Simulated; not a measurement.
(101) slab cut from the bulk of LiNbO3, R-3 (No. 148); the slab's formula is LiNbO3:

```
CELL_PARAMETERS angstrom
5.19520 0.00000 0.00000
-2.59760 4.95965 0.00000
0.00000 0.00000 27.34190
ATOMIC_POSITIONS crystal
O 0.83954 0.42028 0.27430
Li 0.12333 0.24666 0.28720
O 0.27648 0.94877 0.30932
Nb 0.83405 0.66811 0.32049
O 0.43712 0.52885 0.33639
O 0.83719 0.01977 0.34991
Nb 0.44026 0.88051 0.36581
O 0.99783 0.59985 0.37698
Li 0.15098 0.30196 0.39910
O 0.43477 0.12834 0.41200
O 0.47669 0.69459 0.43115
Li 0.76048 0.52097 0.44405
O 0.91363 0.22308 0.46617
Nb 0.47121 0.94242 0.47734
O 0.07427 0.80316 0.49324
O 0.47435 0.29408 0.50676
Nb 0.07741 0.15482 0.52266
O 0.63499 0.87416 0.53383
Li 0.78813 0.57627 0.55595
O 0.07193 0.40265 0.56885
O 0.11385 0.96890 0.58800
Li 0.39764 0.79528 0.60090
O 0.55079 0.49739 0.62302
Nb 0.10836 0.21673 0.63419
O 0.71143 0.07747 0.65009
O 0.11150 0.56839 0.66361
Nb 0.71457 0.42913 0.67951
O 0.27214 0.14847 0.69068
Li 0.42529 0.85058 0.71280
O 0.70908 0.67696 0.72570
```

Theory: DFT PBEsol, scalar-relativistic, plane waves, PAW. Cutoff 420 eV; k points 6×6×1 on the computed 30-atom cell (Γ-centred); Gaussian smearing, width 0.05 eV; no spin polarisation. The cell repeats along c with a dipole correction in the vacuum.

Q: What forces act on the atoms?

A:
| atom | Fx (eV/Å) | Fy (eV/Å) | Fz (eV/Å) |
| --- | --- | --- | --- |
| O1 | -0.842 | 2.123 | 1.834 |
| Li2 | -0.216 | 0.658 | 0.646 |
| O3 | -0.913 | -0.073 | 0.176 |
| Nb4 | 3.273 | -2.820 | -0.693 |
| O5 | -0.349 | 0.086 | -0.280 |
| O6 | 0.190 | 0.162 | -0.748 |
| Nb7 | -0.612 | 0.022 | -0.712 |
| O8 | -0.476 | -0.218 | -0.232 |
| Li9 | 0.011 | -0.003 | -0.031 |
| O10 | 0.004 | 0.040 | 0.143 |
| O11 | -0.028 | -0.022 | -0.071 |
| Li12 | -0.006 | -0.009 | -0.011 |
| O13 | 0.001 | -0.001 | -0.007 |
| Nb14 | -0.062 | 0.054 | -0.032 |
| O15 | 0.003 | -0.004 | -0.006 |
| O16 | -0.003 | 0.004 | 0.006 |
| Nb17 | 0.062 | -0.054 | 0.032 |
| O18 | -0.001 | 0.001 | 0.007 |
| Li19 | 0.006 | 0.009 | 0.011 |
| O20 | 0.028 | 0.022 | 0.071 |
| O21 | -0.004 | -0.040 | -0.143 |
| Li22 | -0.011 | 0.003 | 0.031 |
| O23 | 0.476 | 0.218 | 0.232 |
| Nb24 | 0.612 | -0.022 | 0.712 |
| O25 | -0.190 | -0.162 | 0.748 |
| O26 | 0.349 | -0.086 | 0.280 |
| Nb27 | -3.273 | 2.820 | 0.693 |
| O28 | 0.913 | 0.073 | -0.176 |
| Li29 | 0.216 | -0.658 | -0.646 |
| O30 | 0.842 | -2.123 | -1.834 |

The reference crystal is a form of LiNbO3, which isn't its usual structure.

Cost: 1 run of about 4.4 core-minutes, on Intel Xeon Platinum 8375C (Ice Lake) (shared hosts).